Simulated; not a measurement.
# BN: a trial structure relaxed, part 2 of 3

Where does BN go from the start given, structure listed in a database for this formula (P-6m2, No. 187)?

DFT PBE, scalar-relativistic, plane waves, PAW. The steps go on from the part before.

## Step 3: Full relaxation

input.yaml

```yaml
crystal:
  lattice:
    - [2.5022255373, 0.0, 0.0]
    - [-1.2511127686, 2.1669908813, 0.0]
    - [0.0, 0.0, 6.76565424]
  atoms:
    - { symbol: B, position: [0.0, 0.0, 0.0] }
    - { symbol: B, position: [0.33333333, 0.66666667, 0.5] }
    - { symbol: "N", position: [0.33333333, 0.66666667, 0.0] }
    - { symbol: "N", position: [0.66666667, 0.33333333, 0.5] }
basis:
  ecutwfc: 420
kpoints:
  mp_grid: { grid: [12, 12, 4] }
hamiltonian:
  xc: pbe
scf:
  occupations: { method: gaussian, width: 0.02 }
output:
  forces: true
  stress: true
  eigenvalues: true
  write_density: true
  write_potential: true
  elf: true
  volumetric_format: npy
relax:
  adjacent_minimum: "off"
  f_tol: 0.01
  max_steps: 80
  cell: { stress_tol: 0.05 }
```

On the command line:

```sh
> dft run input.yaml --threads 1 --pin off --max-ram 2560MiB --backend cpu --events-out ev --progress --plain --runs-dir out
```

Standard output:

```text
Warning: RAYON_NUM_THREADS=1 ignored (pool sized by the plan → 1); use --threads N
Engine: dft, x86_64-unknown-linux-gnu
Pseudopotentials: kind: paw
Pseudopotential: B, paw, valence charge 3, recommended cutoff 420 eV (normal), B.paw
Pseudopotential: N, paw, valence charge 5, recommended cutoff 420 eV (normal), N.paw
Functional definition: PBE
  parameter kappa = 0.804
  parameter beta = 0.06672455060314922
  exchange = pbe_x(kappa = kappa, mu = beta*pi^2/3)
  correlation = pbe_c(beta = beta)
Crystal: 4 atoms, lattice volume = 36.685 Å³
Basis set: ecut = 420 eV, 713 PW (Γ), exchange–correlation on 36×36×96 points (8 copies of the dense FFT grid, shifted against one another)
Bands: 12, of which v1, the nominal top of the filled ones, is band 8 counted from 1 (7 counted from 0)
Symmetry: 12 space group operations
Space group: P-6m2 (ITA 187), of the structure as read, at distance tolerance 3.3e-5 Å
k-points: 57 of 576 (time reversal used)
Non-local potential: B, projectors of the file, l = 0: 2, l = 1: 2, l = 2: 1
Non-local potential: N, projectors of the file, l = 0: 2, l = 1: 2, l = 2: 1
PAW form: soft (Blöchl's): semilocal exchange-correlation on the pseudo side does not see the compensation charge
PAW one-centre angular grid: B, 110 points (default); XC on 64 Gauss nodes
PAW one-centre angular grid: N, 110 points (default); XC on 64 Gauss nodes
Initial density: superposition of atomic densities (neutral atoms: chi_scale 0, normalization atom), corrected by the library's trained network
Initial wavefunctions: pseudopotential atomic-orbital guess
Functional: x = pbe(κ = 0.804, μ = 0.2195149727645171), c = pbe(β = 0.06672455060314922)
SCF iter   1: F=—  HF=-1084.816515 eV  |F-HF|=—  |Δ(HF+E_count)|=         —  Δρ=1.76e-3  dr2=4.24e-4  ethr=1.77e-3  ⟨swp⟩=6.2  Hψ=4228  notcnv=0
preconditioner: auto → none  [insulator: Δε(μ)=4.401 eV  Ē_g=15.819 eV  σ=0.020 eV  W_gap=1.00  n_scr=4 (ndim 8)  ℏωp=24.5 eV  f_vac=0.006  D(μ)=0.00/eV (n_scr^D=0)  ε∞_Penn≈3.4]
SCF iter   2: F=—  HF=-1084.817625 eV  |F-HF|=—  |Δ(HF+E_count)|=   1.11e-3  Δρ=8.35e-4  dr2=6.87e-5  ethr=2.65e-6  ⟨swp⟩=2.1  Hψ=1760  notcnv=0
SCF iter   3: F=—  HF=-1084.817938 eV  |F-HF|=—  |Δ(HF+E_count)|=   3.13e-4  Δρ=4.20e-4  dr2=1.28e-5  ethr=4.30e-7  ⟨swp⟩=2.0  Hψ=1150  notcnv=0
SCF iter   4: F=—  HF=-1084.818059 eV  |F-HF|=—  |Δ(HF+E_count)|=   1.21e-4  Δρ=3.09e-5  dr2=1.10e-7  ethr=7.97e-8  ⟨swp⟩=2.0  Hψ=1224  notcnv=0
iter 5 did not close the SCF: its close was put off for the readings that it lacked (scf_convergence_deferred on its scf_iter line)
SCF iter   5: F=-1084.818060 eV  HF=-1084.818060 eV  |F-HF|=1.55e-8  |Δ(HF+E_count)|=   6.91e-7  Δρ=9.75e-6  dr2=2.23e-8  ethr=6.90e-10  ⟨swp⟩=2.0  Hψ=1137  notcnv=0
SCF iter   6: F=-1084.818060 eV  HF=-1084.818060 eV  |F-HF|=2.59e-9  |Δ(HF+E_count)|=   2.25e-8  Δρ=3.74e-6  dr2=3.55e-9  ethr=1.40e-10  ⟨swp⟩=5.5  Hψ=3952  notcnv=0
SCF 1 converged in 6 iterations: F = -1084.818060 eV  dr2 = 3.55e-9
relax step   1: F+E_penalty+E_count = -1084.81805973 eV  Δ(F+E_penalty+E_count) = +0.000e0 eV  max|allowed force component| = 2.405e-16 eV/Å  Δτ_max = 0.0000 Å  P = +3.536 GPa  Ω = 36.685 Å³  (6 SCF iters, dr2 threshold 1.00e-7 eV, accepted)
Crystal: 4 atoms, lattice volume = 38.626 Å³
Basis set: ecut = 420 eV, 761 PW (Γ), exchange–correlation on 36×36×96 points (8 copies of the dense FFT grid, shifted against one another)
Initial density: handed on by an earlier stage of this run
Initial wavefunctions: those handed on with the density
iter 1 solved again at ethr=1.66e-4 eV; its pass at ethr=3.10e-3 eV (dr2=2.66e-2 eV) is discarded
SCF iter   1: F=—  HF=-1084.834070 eV  |F-HF|=—  |Δ(HF+E_count)|=         —  Δρ=6.72e-3  dr2=2.67e-2  ethr=1.66e-4  ⟨swp⟩=1.0  Hψ=5502  notcnv=0
preconditioner: auto → none  [insulator: Δε(μ)=4.372 eV  Ē_g=15.627 eV  σ=0.020 eV  W_gap=1.00  n_scr=4 (ndim 8)  ℏωp=23.9 eV  f_vac=0.101  D(μ)=0.00/eV (n_scr^D=0)  ε∞_Penn≈3.3]
SCF iter   2: F=—  HF=-1084.828514 eV  |F-HF|=—  |Δ(HF+E_count)|=   5.56e-3  Δρ=3.47e-3  dr2=3.38e-3  ethr=1.66e-4  ⟨swp⟩=2.3  Hψ=1276  notcnv=0
SCF iter   3: F=—  HF=-1084.828427 eV  |F-HF|=—  |Δ(HF+E_count)|=   8.64e-5  Δρ=1.12e-3  dr2=5.33e-4  ethr=2.11e-5  ⟨swp⟩=2.1  Hψ=1316  notcnv=0
SCF iter   4: F=—  HF=-1084.828585 eV  |F-HF|=—  |Δ(HF+E_count)|=   1.57e-4  Δρ=3.21e-4  dr2=1.88e-5  ethr=3.33e-6  ⟨swp⟩=2.6  Hψ=1250  notcnv=0
SCF iter   5: F=—  HF=-1084.828567 eV  |F-HF|=—  |Δ(HF+E_count)|=   1.74e-5  Δρ=2.04e-5  dr2=1.25e-7  ethr=2.50e-9  ⟨swp⟩=8.6  Hψ=5641  notcnv=0
SCF iter   6: F=-1084.828567 eV  HF=-1084.828567 eV  |F-HF|=2.79e-9  |Δ(HF+E_count)|=   6.59e-9  Δρ=5.04e-6  dr2=7.55e-9  ethr=7.82e-10  ⟨swp⟩=5.8  Hψ=3993  notcnv=0
SCF 2 converged in 6 iterations: F = -1084.828567 eV  dr2 = 7.55e-9
relax step   2: F+E_penalty+E_count = -1084.82856718 eV  Δ(F+E_penalty+E_count) = -1.051e-2 eV  max|allowed force component| = 2.082e-16 eV/Å  Δτ_max = 0.0000 Å  P = +0.985 GPa  Ω = 38.626 Å³  energy of the carried Pulay correction = -7.738e-3 eV  (6 SCF iters, dr2 threshold 4.00e-7 eV, accepted)
Crystal: 4 atoms, lattice volume = 39.191 Å³
Basis set: ecut = 420 eV, 773 PW (Γ), exchange–correlation on 36×36×96 points (8 copies of the dense FFT grid, shifted against one another)
iter 1 solved again at ethr=1.41e-5 eV; its pass at ethr=3.10e-3 eV (dr2=2.26e-3 eV) is discarded
SCF iter   1: F=—  HF=-1084.828101 eV  |F-HF|=—  |Δ(HF+E_count)|=         —  Δρ=1.98e-3  dr2=2.32e-3  ethr=1.41e-5  ⟨swp⟩=1.6  Hψ=5260  notcnv=0
preconditioner: auto → none  [insulator: Δε(μ)=4.420 eV  Ē_g=15.615 eV  σ=0.020 eV  W_gap=1.00  n_scr=4 (ndim 8)  ℏωp=23.7 eV  f_vac=0.088  D(μ)=0.00/eV (n_scr^D=0)  ε∞_Penn≈3.3]
SCF iter   2: F=—  HF=-1084.827535 eV  |F-HF|=—  |Δ(HF+E_count)|=   5.66e-4  Δρ=9.98e-4  dr2=2.82e-4  ethr=1.41e-5  ⟨swp⟩=2.0  Hψ=1264  notcnv=0
SCF iter   3: F=—  HF=-1084.827440 eV  |F-HF|=—  |Δ(HF+E_count)|=   9.47e-5  Δρ=3.05e-4  dr2=4.16e-5  ethr=1.76e-6  ⟨swp⟩=2.2  Hψ=1111  notcnv=0
SCF iter   4: F=—  HF=-1084.827448 eV  |F-HF|=—  |Δ(HF+E_count)|=   8.64e-6  Δρ=8.99e-5  dr2=1.51e-6  ethr=2.60e-7  ⟨swp⟩=3.0  Hψ=1176  notcnv=0
SCF iter   5: F=-1084.827450 eV  HF=-1084.827450 eV  |F-HF|=1.27e-8  |Δ(HF+E_count)|=   1.76e-6  Δρ=8.38e-6  dr2=2.11e-8  ethr=2.50e-9  ⟨swp⟩=10.5  Hψ=5350  notcnv=0
SCF 3 converged in 5 iterations: F = -1084.827450 eV  dr2 = 2.11e-8
relax step   3: F+E_penalty+E_count = -1084.82745023 eV  Δ(F+E_penalty+E_count) = +1.117e-3 eV  max|allowed force component| = 7.864e-17 eV/Å  Δτ_max = 0.0000 Å  P = +0.048 GPa  Ω = 39.191 Å³  energy of the carried Pulay correction = -9.912e-3 eV  (5 SCF iters, dr2 threshold 4.00e-7 eV, accepted)
[... from here on, the SCF cycles and remarks between the steps are left out ...]
relax step   4: F+E_penalty+E_count = -1084.82747740 eV  Δ(F+E_penalty+E_count) = -2.717e-5 eV  max|allowed force component| = 4.395e-16 eV/Å  Δτ_max = 0.0000 Å  P = +0.007 GPa  Ω = 39.186 Å³  energy of the carried Pulay correction = -9.887e-3 eV  (3 SCF iters, dr2 threshold 1.49e-8 eV, accepted)
relax step   5: F+E_penalty+E_count = -1084.84438409 eV  Δ(F+E_penalty+E_count) = -1.691e-2 eV  max|allowed force component| = 3.932e-16 eV/Å  Δτ_max = 0.0000 Å  P = +0.581 GPa  Ω = 39.186 Å³  stress off target by 1.10e0 GPa  SCF on the basis re-selected at this cell (its energy is not comparable with the rows above)  (6 SCF iters)
relax step   6: F+E_penalty+E_count = -1084.84533868 eV  Δ(F+E_penalty+E_count) = -9.546e-4 eV  max|allowed force component| = 1.203e-16 eV/Å  Δτ_max = 0.0000 Å  P = +0.299 GPa  Ω = 40.197 Å³  energy of the carried Pulay correction = -4.203e-3 eV  (5 SCF iters, dr2 threshold 4.00e-7 eV, accepted)
relax step   7: F+E_penalty+E_count = -1084.84207102 eV  Δ(F+E_penalty+E_count) = +3.268e-3 eV  max|allowed force component| = 6.361e-16 eV/Å  Δτ_max = 0.0000 Å  P = -0.012 GPa  Ω = 41.236 Å³  energy of the carried Pulay correction = -9.201e-3 eV  (5 SCF iters, dr2 threshold 4.00e-7 eV, accepted)
relax step   8: F+E_penalty+E_count = -1084.85437953 eV  Δ(F+E_penalty+E_count) = -1.231e-2 eV  max|allowed force component| = 6.060e-16 eV/Å  Δτ_max = 0.0000 Å  P = +0.148 GPa  Ω = 41.236 Å³  stress off target by 5.30e-1 GPa  SCF on the basis re-selected at this cell (its energy is not comparable with the rows above)  (7 SCF iters)
relax step   9: F+E_penalty+E_count = -1084.85289696 eV  Δ(F+E_penalty+E_count) = +1.483e-3 eV  max|allowed force component| = 3.261e-16 eV/Å  Δτ_max = 0.0000 Å  P = +0.072 GPa  Ω = 42.172 Å³  energy of the carried Pulay correction = -3.616e-3 eV  (5 SCF iters, dr2 threshold 4.00e-7 eV, accepted)
relax step  10: F+E_penalty+E_count = -1084.85085194 eV  Δ(F+E_penalty+E_count) = +2.045e-3 eV  max|allowed force component| = 3.840e-16 eV/Å  Δτ_max = 0.0000 Å  P = -0.005 GPa  Ω = 42.717 Å³  energy of the carried Pulay correction = -5.969e-3 eV  (5 SCF iters, dr2 threshold 9.40e-8 eV, accepted)
relax step  11: F+E_penalty+E_count = -1084.85800925 eV  Δ(F+E_penalty+E_count) = -7.157e-3 eV  max|allowed force component| = 2.336e-16 eV/Å  Δτ_max = 0.0000 Å  P = +0.069 GPa  Ω = 42.717 Å³  stress off target by 2.86e-1 GPa  SCF on the basis re-selected at this cell (its energy is not comparable with the rows above)  (6 SCF iters)
relax step  12: F+E_penalty+E_count = -1084.85626436 eV  Δ(F+E_penalty+E_count) = +1.745e-3 eV  max|allowed force component| = 1.110e-16 eV/Å  Δτ_max = 0.0000 Å  P = +0.028 GPa  Ω = 43.420 Å³  energy of the carried Pulay correction = -2.577e-3 eV  (5 SCF iters, dr2 threshold 2.05e-7 eV, accepted)
relax step  13: F+E_penalty+E_count = -1084.85510674 eV  Δ(F+E_penalty+E_count) = +1.158e-3 eV  max|allowed force component| = 3.238e-16 eV/Å  Δτ_max = 0.0000 Å  P = +0.001 GPa  Ω = 43.733 Å³  energy of the carried Pulay correction = -3.816e-3 eV  (5 SCF iters, dr2 threshold 1.94e-8 eV, accepted)
relax step  14: F+E_penalty+E_count = -1084.85949643 eV  Δ(F+E_penalty+E_count) = -4.390e-3 eV  max|allowed force component| = 1.989e-16 eV/Å  Δτ_max = 0.0000 Å  P = +0.045 GPa  Ω = 43.733 Å³  stress off target by 1.79e-1 GPa  SCF on the basis re-selected at this cell (its energy is not comparable with the rows above)  (6 SCF iters)
relax step  15: F+E_penalty+E_count = -1084.85778315 eV  Δ(F+E_penalty+E_count) = +1.713e-3 eV  max|allowed force component| = 4.140e-16 eV/Å  Δτ_max = 0.0000 Å  P = +0.009 GPa  Ω = 44.329 Å³  energy of the carried Pulay correction = -2.119e-3 eV  (5 SCF iters, dr2 threshold 8.03e-8 eV, accepted)
relax step  16: F+E_penalty+E_count = -1084.85723106 eV  Δ(F+E_penalty+E_count) = +5.521e-4 eV  max|allowed force component| = 4.950e-16 eV/Å  Δτ_max = 0.0000 Å  P = -0.000 GPa  Ω = 44.480 Å³  energy of the carried Pulay correction = -2.688e-3 eV  (7 SCF iters, accepted)
relax step  17: F+E_penalty+E_count = -1084.86010478 eV  Δ(F+E_penalty+E_count) = -2.874e-3 eV  max|allowed force component| = 4.557e-16 eV/Å  Δτ_max = 0.0000 Å  P = +0.028 GPa  Ω = 44.480 Å³  stress off target by 1.17e-1 GPa  SCF on the basis re-selected at this cell (its energy is not comparable with the rows above)  (5 SCF iters)
relax step  18: F+E_penalty+E_count = -1084.85868405 eV  Δ(F+E_penalty+E_count) = +1.421e-3 eV  max|allowed force component| = 3.238e-16 eV/Å  Δτ_max = 0.0000 Å  P = +0.004 GPa  Ω = 44.945 Å³  energy of the carried Pulay correction = -1.619e-3 eV  (5 SCF iters, dr2 threshold 3.44e-8 eV, accepted)
relax step  19: F+E_penalty+E_count = -1084.85839276 eV  Δ(F+E_penalty+E_count) = +2.913e-4 eV  max|allowed force component| = 6.407e-16 eV/Å  Δτ_max = 0.0000 Å  P = -0.000 GPa  Ω = 45.026 Å³  energy of the carried Pulay correction = -1.915e-3 eV  (6 SCF iters, accepted)
relax step  20: F+E_penalty+E_count = -1084.86043571 eV  Δ(F+E_penalty+E_count) = -2.043e-3 eV  max|allowed force component| = 5.019e-16 eV/Å  Δτ_max = 0.0000 Å  P = +0.020 GPa  Ω = 45.026 Å³  stress off target by 8.09e-2 GPa  SCF on the basis re-selected at this cell (its energy is not comparable with the rows above)  (5 SCF iters)
relax step  21: F+E_penalty+E_count = -1084.85929352 eV  Δ(F+E_penalty+E_count) = +1.142e-3 eV  max|allowed force component| = 5.967e-16 eV/Å  Δτ_max = 0.0000 Å  P = +0.003 GPa  Ω = 45.390 Å³  energy of the carried Pulay correction = -1.245e-3 eV  (5 SCF iters, dr2 threshold 1.64e-8 eV, accepted)
relax step  22: F+E_penalty+E_count = -1084.86057362 eV  Δ(F+E_penalty+E_count) = -1.280e-3 eV  max|allowed force component| = 6.037e-16 eV/Å  Δτ_max = 0.0000 Å  P = +0.014 GPa  Ω = 45.390 Å³  stress off target by 6.12e-2 GPa  SCF on the basis re-selected at this cell (its energy is not comparable with the rows above)  (5 SCF iters)
relax step  23: F+E_penalty+E_count = -1084.85959170 eV  Δ(F+E_penalty+E_count) = +9.819e-4 eV  max|allowed force component| = 2.637e-16 eV/Å  Δτ_max = 0.0000 Å  P = +0.001 GPa  Ω = 45.697 Å³  energy of the carried Pulay correction = -1.044e-3 eV  (5 SCF iters, dr2 threshold 9.37e-9 eV, accepted)
iter 1 solved again at ethr=2.42e-8 eV; its pass at ethr=3.10e-3 eV (dr2=3.88e-6 eV) is discarded
SCF iter   1: F=—  HF=-1084.860707 eV  |F-HF|=—  |Δ(HF+E_count)|=         —  Δρ=5.24e-5  dr2=1.67e-7  ethr=2.42e-8  ⟨swp⟩=3.4  Hψ=6497  notcnv=0
preconditioner: auto → none  [insulator: Δε(μ)=4.384 eV  Ē_g=15.344 eV  σ=0.020 eV  W_gap=1.00  n_scr=6 (ndim 8)  ℏωp=22.0 eV  f_vac=0.232  D(μ)=0.00/eV (n_scr^D=0)  ε∞_Penn≈3.1]
SCF iter   2: F=—  HF=-1084.860733 eV  |F-HF|=—  |Δ(HF+E_count)|=   2.61e-5  Δρ=2.55e-5  dr2=4.00e-8  ethr=1.04e-9  ⟨swp⟩=2.0  Hψ=1140  notcnv=0
SCF iter   3: F=—  HF=-1084.860734 eV  |F-HF|=—  |Δ(HF+E_count)|=   5.71e-7  Δρ=9.12e-6  dr2=9.28e-9  ethr=2.50e-10  ⟨swp⟩=2.0  Hψ=1106  notcnv=0
SCF iter   4: F=—  HF=-1084.860734 eV  |F-HF|=—  |Δ(HF+E_count)|=   6.24e-8  Δρ=9.35e-7  dr2=1.06e-10  ethr=5.80e-11  ⟨swp⟩=2.0  Hψ=1140  notcnv=0
SCF iter   5: F=-1084.860734 eV  HF=-1084.860734 eV  |F-HF|=1.82e-12  |Δ(HF+E_count)|=  3.47e-10  Δρ=1.61e-7  dr2=8.22e-12  ethr=1.00e-12  ⟨swp⟩=6.0  Hψ=2973  notcnv=0
SCF 24 converged in 5 iterations: F = -1084.860734 eV  dr2 = 8.22e-12
relax step  24: F+E_penalty+E_count = -1084.86073403 eV  Δ(F+E_penalty+E_count) = -1.142e-3 eV  max|allowed force component| = 3.701e-16 eV/Å  Δτ_max = 0.0000 Å  P = +0.010 GPa  Ω = 45.697 Å³  stress off target by 4.46e-2 GPa  SCF on the basis re-selected at this cell (its energy is not comparable with the rows above)  (5 SCF iters)
basis re-selected at this cell: Δ(F+E_penalty+E_count) = -1.142e-3 eV, ΔP = +0.010 GPa vs the last step (what re-selecting the basis moved, of the pressure what is left beyond the Pulay correction that the steps carried, after the strain that the cell walked since its last selection, with what the two solves' SCF thresholds leave and, on support functions, any second-order correction that the steps lacked; it is no measure of the basis error at this ecutwfc). This SCF's stress stands 4.46e-2 GPa from its target on what of the cell is left free (relax.cell.stress_tol is 5.00e-2 GPa) and its largest allowed force component is 3.70e-16 eV/Å (relax.f_tol is 1.00e-2 eV/Å): within both
SCF converged after 5 iterations
Free energy (F): -1084.860734 eV
Harris-Foulkes:  -1084.860734 eV  (|F-HF|=1.82e-12)
Internal energy: -1084.860734 eV  (E = F + TS)
E sigma→0 (E₀):  -1084.860734 eV
Fermi energy:    4.736295 eV
--- Per-component energies (eV) ---
  E_band       = -73.146460
  E_kinetic    = 365.512402
  E_local      = -959.942040  (includes V_loc(G=0)·N_el)
  E_nonlocal   = 115.413099
  E_hartree    = 339.820031
  E_xc         = -184.006728
  E_vxc        = -228.223553  (∫ρ·V_xc dr)
  E_paw        = -413.512343  (= ΣΔE_a)
  E_vpaw       = -45.546606  (= ΣTr[D̂ρ^β])
  E_aug_tail   = 0.000199  (compensation charges beyond the density's cutoff)
  E_ewald      = -348.145354
  E_smearing   = -0.000000  (= −TS)
  E_closure    = -0.000000  (closes the sum)
  Σ components = -1084.860734   (vs F -1084.860734, Δ=0.00e0)
--- Forces (eV/Å), atoms counted from 1 ---
  atom   1  B     -0.00000000    -0.00000000    -0.00000000
  atom   2  B      0.00000000    -0.00000000    -0.00000000
  atom   3  N      0.00000000     0.00000000     0.00000000
  atom   4  N      0.00000000     0.00000000     0.00000000
  max |Σ_I F_I| component: 3.79e-16 eV/Å
--- Stress (GPa, compression-positive) ---
       -0.006592      -0.000000       0.000000
       -0.000000      -0.006592      -0.000000
        0.000000      -0.000000       0.044558
  P = ⅓ Tr σ = 0.0105 GPa (0.105 kbar)
--- Band table (eV; the first three rows and the last of 57) ---
  k-point 0: bands = ["-15.0901", "-15.0491", "-2.9470", "-2.3538", "1.1858", "1.1858", "1.1958", "1.1958", "6.9281", "10.2751", "12.5816", "14.0716"]
  k-point 1: bands = ["-15.0846", "-15.0549", "-2.8677", "-2.4497", "1.1856", "1.1856", "1.1955", "1.1955", "7.2725", "9.4590", "13.2651", "14.0726"]
  k-point 2: bands = ["-15.0745", "-15.0650", "-2.6710", "-2.6620", "1.1853", "1.1853", "1.1953", "1.1953", "8.2058", "8.2088", "14.0736", "14.0736"]
  k-point 56: bands = ["-11.4473", "-11.4373", "-5.3214", "-5.3123", "-4.6177", "-4.6081", "2.5336", "2.5444", "7.1945", "7.2013", "14.4193", "14.7072"]
--- Relaxed structure (16 steps of the walk, 16 accepted, 8 SCFs on fresh bases) ---
  F+E_penalty+E_count = -1084.86073403 eV   max|allowed force component| = 3.701e-16 eV/Å   (the final SCF, on the basis selected at the relaxed cell)
  cell:  # Å, volume = 45.6967 Å³
    - [2.5121388410551724, -2.8981824670425188e-11, 0.0]
    - [-1.2560694205024872, 2.1755760542018683, 0.0]
    - [0.0, 0.0, 8.36116535226617]
  atoms:
    - { symbol: B, position: [2.775557571902656e-17, -5.782411593482516e-17, 0.0] }
    - { symbol: B, position: [0.33333333333333326, 0.6666666666666664, 0.5000000000000001] }
    - { symbol: N, position: [0.33333333333333326, 0.6666666666666664, 0.0] }
    - { symbol: N, position: [0.6666666666666666, 0.3333333333333332, 0.5000000000000001] }
```

Run time: 34 s. Hardware: 1 thread of AMD EPYC 9R45 (Zen 5), shared host; peak memory 0.42 GiB.

Relaxation path:

| step | E - E(step 1) (eV/cell) | largest force component (eV/Å) | pressure (GPa) | volume (Å³) |
| --- | --- | --- | --- | --- |
| 1 | 0.0000 | 0.0000 | 3.54 | 36.69 |
| 2 | -0.0105 | 0.0000 | 0.98 | 38.63 |
| 3 | -0.0094 | 0.0000 | 0.05 | 39.19 |
| 4 | -0.0094 | 0.0000 | 0.01 | 39.19 |
| 5 | -0.0263 | 0.0000 | 0.58 | 39.19 |
| 6 | -0.0273 | 0.0000 | 0.30 | 40.20 |
| 7 | -0.0240 | 0.0000 | -0.01 | 41.24 |
| 8 | -0.0363 | 0.0000 | 0.15 | 41.24 |
| 9 | -0.0348 | 0.0000 | 0.07 | 42.17 |
| 10 | -0.0328 | 0.0000 | -0.01 | 42.72 |
| 11 | -0.0399 | 0.0000 | 0.07 | 42.72 |
| 12 | -0.0382 | 0.0000 | 0.03 | 43.42 |
| 13 | -0.0370 | 0.0000 | 0.00 | 43.73 |
| 14 | -0.0414 | 0.0000 | 0.05 | 43.73 |
| 15 | -0.0397 | 0.0000 | 0.01 | 44.33 |
| 16 | -0.0392 | 0.0000 | 0.00 | 44.48 |
| 17 | -0.0420 | 0.0000 | 0.03 | 44.48 |
| 18 | -0.0406 | 0.0000 | 0.00 | 44.94 |
| 19 | -0.0403 | 0.0000 | 0.00 | 45.03 |
| 20 | -0.0424 | 0.0000 | 0.02 | 45.03 |
| 21 | -0.0412 | 0.0000 | 0.00 | 45.39 |
| 22 | -0.0425 | 0.0000 | 0.01 | 45.39 |
| 23 | -0.0415 | 0.0000 | 0.00 | 45.70 |
| 24 | -0.0427 | 0.0000 | 0.01 | 45.70 |

Step 1 is the start. Steps 5, 8, 11, 14, 17, 20, 22, 24 each repeat the geometry before them on a plane-wave basis chosen anew, so the energy can jump there without any move. The walk judges its steps with a correction for the finite basis (Pulay term) that this column leaves out, so accepted steps can climb here and lower ones be refused.

|  | before | after | change |
| --- | --- | --- | --- |
| a (Å) | 2.502 | 2.512 | +0.4 % |
| b (Å) | 2.502 | 2.512 | +0.4 % |
| c (Å) | 6.766 | 8.361 | +23.6 % |
| volume (Å³/atom) | 9.17 | 11.42 | +24.6 % |
| shortest distance (Å) | 1.445 | 1.450 | +0.4 % |
| space group (0.01 Å) | P-6m2 | P-6m2 | same |

The end holds layers, chains or molecules that no bond joins, and this functional has no dispersion term, so the space between them comes out too large.

Forces and stress were held to the start's 12 operations: a distortion of lower symmetry was not tested.

Density in a lattice plane of the grid's cell (edges 2.51 and 8.36 Å, at 0.667 of the third edge), which holds B and N.

Ten even steps from ' ' (0.01 e/Å³) to '@' (3.68 e/Å³):
```
..--**##==::....
    ......      
                
                
                
                
                
                
................
::::....::::::::
................
                
                
                
                
                
                
    ......      
..--**##==::....
::**@@@@%%--....
```
Columns run along the first of these edges and rows up along the second, over one cell in 8 and 20 even steps from the bottom left corner. Atoms in the plane (fractional): B at (0.33, 0.50), N at (0.33, 0.00).

ELF in the same plane.

Values, 12 rows by 6 columns:
```
0.58 0.77 0.78 0.77 0.56 0.25
0.14 0.33 0.42 0.33 0.14 0.06
0.00 0.00 0.01 0.00 0.00 0.00
0.14 0.11 0.11 0.12 0.14 0.15
0.57 0.43 0.24 0.44 0.57 0.55
0.77 0.42 0.01 0.42 0.76 0.67
0.57 0.43 0.24 0.44 0.57 0.55
0.14 0.11 0.11 0.12 0.14 0.15
0.00 0.00 0.01 0.00 0.00 0.00
0.14 0.33 0.42 0.33 0.14 0.06
0.58 0.77 0.78 0.77 0.56 0.25
0.79 0.66 0.06 0.62 0.76 0.33
```
Columns run along the first of these edges and rows up along the second, over one cell in 6 and 12 even steps from the bottom left corner. Atoms in the plane (fractional): B at (0.33, 0.50), N at (0.33, 0.00).

Both are smooth fields of the valence electrons: close to the nuclei they are not physical.

Maxima of ELF outside the ion cores: 0.93 on the B–N line, 0.7 Å from B; 0.92 on the N–B line, 0.7 Å from N.

[end of part 2 of 3]
